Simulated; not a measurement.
**KAs4ClO6: which input changes reach the field gradients?**

Cell: a structure deposited in the COD, atoms as given.

```cif
data_KAs4ClO6
_symmetry_space_group_name_H-M 'P6/mmm'
_symmetry_Int_Tables_number 191
_cell_length_a 5.2520
_cell_length_b 5.2520
_cell_length_c 8.8800
_cell_angle_alpha 90.000
_cell_angle_beta 90.000
_cell_angle_gamma 120.000
loop_
_atom_site_label
_atom_site_type_symbol
_atom_site_symmetry_multiplicity
_atom_site_Wyckoff_symbol
_atom_site_fract_x
_atom_site_fract_y
_atom_site_fract_z
K K 1 b 0.0000 0.0000 0.5000
As As 4 h 0.3333 0.6667 0.2053
Cl Cl 1 a 0.0000 0.0000 0.0000
O O 6 i 0.5000 0.0000 0.3136
```

One atom of each set is listed.

Reference run. Computed with an electronic-structure code: DFT, PBE, plane waves and PAW, scalar-relativistic, 420 eV cutoff, Γ-centred 5×5×3 k-points, Fermi–Dirac smearing 0.02 eV.

It gives V_zz (10²¹ V/m²) As -23.8 (η 0.00), O 10.00 (η 0.76), K 1.05 (η 0.00), among others. Each of these runs changes the input as listed (caps on SCF iterations aside):

A. hamiltonian.xc: pbe → revpbe; scf.initial_density.chi_scale: not typed → 0.3; scf.n_extra_bands: not typed → 4
B. magnetization: not typed → {spin_polarized: true}; kpoints.mp_grid.shift: not typed → [0.5, 0.5, 0.5]

Problem. Which of these changes matter for the gradients?

Solution. 

```
run   As V_zz (η)    O V_zz (η)   K V_zz (η)  largest change of a gradient tensor, all atoms                                     note
  A  -24.1 (0.00)  10.10 (0.77)  1.04 (0.00)                                            0.26            converged; another functional
  B  -23.8 (0.00)  10.00 (0.77)  1.05 (0.00)                                            0.00  converged; the mesh lowers the symmetry
```

Run A moves them most, on As (V_zz from -23.8 to -24.1).

Run A changes hamiltonian.xc, scf.n_extra_bands together, so the table can't tell their shares apart.

On the reference run: At this cell the principal stresses reach 5 GPa in size with PBE, which can matter for small gradients. The largest force is 1.3 eV/Å, so the atoms aren't at the calculated equilibrium and relaxing them would move these values.

Timing: 3 timed runs behind this (inputs of 12 atoms) needed 15 to 60 s of wall time each, on one thread of Arm Neoverse V1. Launch command: `dft run input.yaml --threads 1 --pin off --max-ram 2560MiB --backend cpu --events-out ev --progress --plain --runs-dir out`. The hosts were shared with other jobs. The program was a development build.
